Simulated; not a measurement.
## Relativity in Sr

```xyz
1
Lattice="-2.4022 2.4022 2.4022 2.4022 -2.4022 2.4022 2.4022 2.4022 -2.4022" Properties=species:S:1:pos:R:3 pbc="T T T"
Sr    0.0000    0.0000    0.0000
```

Structure from Materials Project entry mp-95 (possibly hypothetical), not relaxed further.

One fixed cell is solved with r²SCAN by LAPW (all electrons) under different relativistic treatments. Pressure is positive in compression.

Sampling and basis: a Γ-centred 10×10×10 k mesh, Fermi–Dirac smearing of 0.05 eV, basis error target 0.5 meV/atom, no spin polarisation.

```
            setting  P (GPa)  lowest level at Γ above −25 eV, from the valence-band top or, without a gap, the Fermi level (eV)
scalar-relativistic     0.06                                                                                                  ?
   non-relativistic     0.08                                                                                                  ?
```

Q: What belongs in the row "scalar-relativistic", column "lowest level at Γ above −25 eV, from the valence-band top or, without a gap, the Fermi level (eV)"?

A: -19.24.

Q: Give the missing entry: row "non-relativistic", column "lowest level at Γ above −25 eV, from the valence-band top or, without a gap, the Fermi level (eV)".

A: -19.12.

Run times: of two timed runs behind this, the shorter needed 2.2 s of wall time and the longer 7 s, on one thread of Arm Neoverse V1 (where recorded). Launch command: `dft run input.yaml --threads 1 --pin off --max-ram 2048MiB --backend cpu --events-out ev --progress --plain --runs-dir out`. Some hosts were shared with other jobs. The program was a development build.
